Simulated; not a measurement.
Sn₂Ir: Boltzmann equation against the high-temperature formula (computed with an electronic-structure code)

Space group Fm-3m (No. 225), 3 atoms in the cell of the first input below: a = 4.550 Å, b = 4.550 Å, c = 4.550 Å, α = 60.00°, β = 60.00°, γ = 60.00°.

The structure is a measured one, not always of the ambient phase, relaxed without spin–orbit coupling to zero pressure (pressure 0.0 GPa with this functional, without spin–orbit coupling). Functional: PBE.

Input:

```yaml
crystal:
  lattice:
    - [0.0, 3.2171547944, 3.2171547944]
    - [3.2171547944, 0.0, 3.2171547944]
    - [3.2171547944, 3.2171547944, 0.0]
  atoms:
    - { symbol: Sn, position: [0.25, 0.25, 0.25] }
    - { symbol: Sn, position: [0.75, 0.75, 0.75] }
    - { symbol: Ir, position: [0.0, 0.0, 0.0] }
basis:
  ecutwfc: 420
  ecutrho_ratio: 4
kpoints:
  mp_grid: { grid: [10, 10, 10] }
hamiltonian:
  xc: pbe
scf:
  occupations: { method: methfessel_paxton, width: 0.2 }
output: {}
phonons:
  supercell: [2, 2, 2]
  qpath:
    path:
      - [[0.0, 0.0, 0.0], [0.5, 0.0, 0.5], [0.625, 0.25, 0.625]]
      - [[0.375, 0.375, 0.75], [0.0, 0.0, 0.0], [0.5, 0.5, 0.5], [0.5, 0.25, 0.75], [0.5, 0.0, 0.5]]
    npoints: 6
  electrical_resistivity: { mesh: [20, 20, 20], temperatures: [50, 100, 200, 300, 500] }
  superconductivity: { mesh: [20, 20, 20], eliashberg_equations: false }
```

```bash
dft run input.yaml --threads 8 --pin off --max-ram 15360MiB --backend cpu --events-out ev --progress --plain --runs-dir out
```

Time: 4.6 min on 8 threads of Intel(R) Xeon(R) Processor @ 2.50GHz (Skylake/Cascade Lake), on a shared host, peak memory 5.5 GiB.

λ_tr,xx from the finest mesh down: 0.517, 0.481, 0.441. The next coarser mesh moves the resistivity at 300 K by 11 % along the axis that moves most.

The run gives λ_tr,xx = 0.517 and a Drude plasma energy ħω_p,xx = 5.67 eV.

Question: Estimate the resistivity along x at 300 K from the high-temperature formula.

Answer: ħ/τ = 2π λ_tr k_B T = 0.0840 eV and ρ = 1/(ε0 ω_p² τ) = 19.43 μΩ cm. The Boltzmann solution gives 19.02 μΩ cm, so the estimate is 2 % high, which is less than the mesh moves the solution along x.

| T (K) | ρ_xx (μΩ cm) | ρ_zz (μΩ cm) | formula, xx | R_H, field along x, y or z (10⁻¹¹ m³/C) |
| --- | --- | --- | --- | --- |
| 50 | 1.58 | 1.58 | 3.24 | 41.4 |
| 100 | 5.37 | 5.37 | 6.48 | 38.3 |
| 200 | 12.46 | 12.46 | 12.95 | 37.9 |
| 300 | 19.02 | 19.02 | 19.43 | 38.4 |
| 500 | 31.33 | 31.33 | 32.38 | 39.6 |

At 300 K the next coarser mesh moves R_H by up to 3 %.

At 50 K the solution is 0.49 times the linear formula, and at 500 K 0.97 times. The formula is meant for temperatures above the phonon energies and for bands that vary little within k_B T.

Caveats: melting below the highest temperature wasn't checked; no spin-orbit coupling, which matters for these elements; not converged in the fine mesh; small supercell, couplings not converged in it.

The high-temperature formula works well from 200 K upward but overestimates the resistivity strongly at 50 K. There, the phonons that could scatter electrons through large angles are largely frozen out, and the long-wavelength ones that remain relax the current inefficiently. The resistivity therefore falls faster than linearly on cooling, while the formula keeps every mode classically populated. The ratio of solution to formula doesn't approach unity steadily, however: it is slightly lower at 500 K than at 300 K. Phonon freezing can't cause this, so it probably reflects the variation of band velocities and density of states within the thermal window.

The positive Hall coefficient points to predominantly hole-like Fermi-surface curvature. It changes far less with temperature than the resistivity because a uniform scattering rate cancels out of it, leaving mainly the band geometry and the anisotropy of scattering. Since the formula and the Boltzmann solution share the same bands and couplings, their agreement supports the simplified transport treatment, not the absolute resistivity.
